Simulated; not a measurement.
PNO (I2_12_12_1) from a database structure, relaxed with r2SCAN: space group I2_12_12_1 (No. 24), orthorhombic; conventional cell a = 4.446 Å, b = 4.772 Å, c = 7.024 Å, 12.42 Å³ an atom. P has 2 N at 1.56 Å and 2 O at 1.60 Å; N has 2 P at 1.56 Å; O has 2 P at 1.60 Å. The primitive cell holds 6 atoms in 74.51 Å³. Calculated for a static, non-magnetic cell.

Computed values: PBE gives a gap of 5.25 eV and PBE0 (25 % exact exchange) 7.51 eV; one over PBE's mean ε∞ is 0.314. HSE06 (4×4×4) gives a least gap of 6.74 eV and a least direct gap of 7.25 eV. PBEsol's static dielectric constant, on its own cell and averaged over directions, is 6.3.

Question: What is the density?

Answer: The cell holds 2 P, 2 N, 2 O: M = 2×30.974 + 2×14.007 + 2×15.999 = 121.96 u in V = 74.51 Å³. ρ = 1.66054 × M/V = 1.66054 × 121.96/74.51 = 2.718 g/cm³, for the static r2SCAN lattice.

Question: Taking the gap as linear in the share of unscreened exchange, estimate the gap of the hybrid whose share is 1/ε∞.

Answer: The slope is (7.51 − 5.25)/0.25 = 9.04 eV per unit share, so E_g ≈ 5.25 + 9.04 × 0.314 = 8.09 eV. The run with that share gives 8.10 eV (4×4×4 mesh), +0.01 eV from the straight line.

Question: At what wavelength does absorption set in by HSE06, excitons left aside?

Answer: λ = 1239.84 eV nm/E: 184 nm for the least gap, where it needs phonons and is weak, and 171 nm for direct transitions. That lies in the ultraviolet, so by this gap the crystal is transparent to visible light.

Question: As a gate dielectric 2 nm thick, what equivalent oxide thickness and capacitance would it have, with 3.9 for amorphous SiO₂?

Answer: EOT = t × 3.9/κ = 2 × 3.9/6.3 = 1.24 nm; C/A = ε₀κ/t = 8.854 × 6.3/2 = 27.9 fF/µm². This takes the ideal crystal's mean κ, without interface layers; the tensor is anisotropic (5.7, 6.5, 6.8), so an oriented film differs.

The meshes of the hybrids are coarse, so their gaps aren't converged to the digits shown.

Timing: 10 timed runs behind this took 5.5 to 71 s of wall time each (median 32 s), on 4 threads of Arm Neoverse V2. Among them: PBE band structure (6 atoms), 6.8 s; PBE0 single point (6 atoms), 26 s; HSE06 single point (6 atoms), 26 s; PBE relaxation (6 atoms), 32 s; r2SCAN relaxation (6 atoms), 56 s; PBEsol phonon run, 71 s. Launch command: `dft run input.yaml --threads 4 --pin off --max-ram 5529MiB --backend cpu --events-out ev --progress --plain --runs-dir out`. The times give a sense of scale, and aren't a controlled comparison. The hosts were shared, and the program was a development build.
